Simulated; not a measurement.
P under changes of volume

One of the cells (132.548 Å³/atom); the others are scaled copies at fixed shape and fractional positions:

```
P
1.0
     3.28373    0.00000    0.00000
     0.00000   34.85703    0.00000
     0.00000    0.00000    4.63208
P
4
Direct
  0.50000 0.97026 0.90785
  0.50000 0.02974 0.09215
  0.00000 0.02974 0.40785
  0.00000 0.97026 0.59215
```

- Program: an electronic-structure code
- Functional: r2SCAN
- Potentials or basis: all-electron LAPW, scalar-relativistic
- Cutoff: 223 eV (chosen from the basis error)
- Basis error allowed: 0.002 eV/atom
- k mesh: 8 × 1 × 6
- Occupations: fermi-dirac, width 0.05 eV
- Spin: no spin polarisation

| volume (Å³/atom) | energy over the lowest point (meV/atom) | gap on the mesh (eV) | largest force (eV/Å) |
| --- | --- | --- | --- |
| 124.595 | 25.20 | 1.06 | 0.689 |
| 127.246 | ? | ? | ? |
| 129.897 | 3.77 | 1.09 | 0.283 |
| 132.548 | 0.00 | 1.11 | 0.104 |
| 135.199 | 0.26 | 1.12 | 0.071 |
| 137.850 | 4.14 | 1.13 | 0.223 |
| 140.501 | 11.27 | 1.15 | 0.367 |

What does the run at 127.246 Å³/atom give?

Energy over the lowest point 11.98 meV/atom; gap on the mesh 1.08 eV; largest force 0.478 eV/Å.

Worked out: A Birch-Murnaghan fit of order 3 (a polynomial in V^(-2/3)) to the other rows has its minimum at 133.68 Å³/atom with B0 = V·E''(V) = 11.7 GPa and B' = 4.3 at fixed shape and positions, which overstates the stiffness. It gives 12.00 meV/atom at 127.246 Å³/atom, against the run's 11.98. A straight line through the other rows of the gap, of slope 0.728 eV per unit of ln V, gives 1.08 eV, against the run's 1.08.

Energies are extrapolated to zero smearing.

A mesh can miss the band edges.

Run times: 7 timed runs behind this (r2SCAN single point; inputs of 4 atoms) took 26 to 29 s of wall time each (median 27 s), on 2 threads of Arm Neoverse V2. Launch command: `dft run input.yaml --threads 2 --pin off --max-ram 8192MiB --backend cpu --events-out ev --progress --plain --runs-dir out`. The hosts were shared, and the program was a development build.
